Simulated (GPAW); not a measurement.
**MoPt in GPAW: convergence with density grid spacing (A)**

The system is MoPt.

```
CELL_PARAMETERS angstrom
2.82147 0.00000 0.00000
-1.41074 2.44347 0.00000
0.00000 0.00000 4.52709
ATOMIC_POSITIONS crystal
Pt 0.33333 0.66667 0.50000
Mo 0.66667 0.33333 0.00000
```

The cell comes from a database or a generator and needn't be the stable form of this composition.

| Quantity | Value |
| --- | --- |
| Program | GPAW 26.7.0 |
| Task | convergence study |
| Functional | RPBE |
| Potentials or basis | the program's PAW data sets (release 1.2.1) made for this functional |
| Cutoff | 600 eV |
| Basis | pw |
| Grid spacing | 0.24 Å |
| k mesh | 8 × 8 × 5 |
| Occupations | fermi-dirac, width 0.05 eV |
| Spin | no spin polarisation |

These are the settings of the first run; the series varies density grid spacing (A), with any setting tied to it.

Hardware: 1 thread of Arm Neoverse V1 (shared host).

| density grid spacing (A) | energy less the tightest run, at zero smearing (meV/atom) | SCF cycles | CPU time (s) | peak memory (GiB) |
| --- | --- | --- | --- | --- |
| 0.24 | -0.48 | 12 | 14 | 0.15 |
| 0.2 | 0.05 | 12 | 18 | 0.15 |
| 0.17 | 0.02 | 12 | 26 | 0.16 |
| 0.15 | 0.01 | 12 | 23 | 0.17 |
| 0.13 | 0.01 | 12 | 44 | 0.2 |
| 0.11 | 0.00 | 12 | 63 | 0.23 |
| 0.09 | 0.00 | 12 | 76 | 0.31 |

Against the tightest run, the energy stays within 1 meV/atom from 0.24 on. The tightest run that finished is the yardstick and may itself not be fully converged.

The run has no spin-orbit coupling, so splittings on Pt are missing.
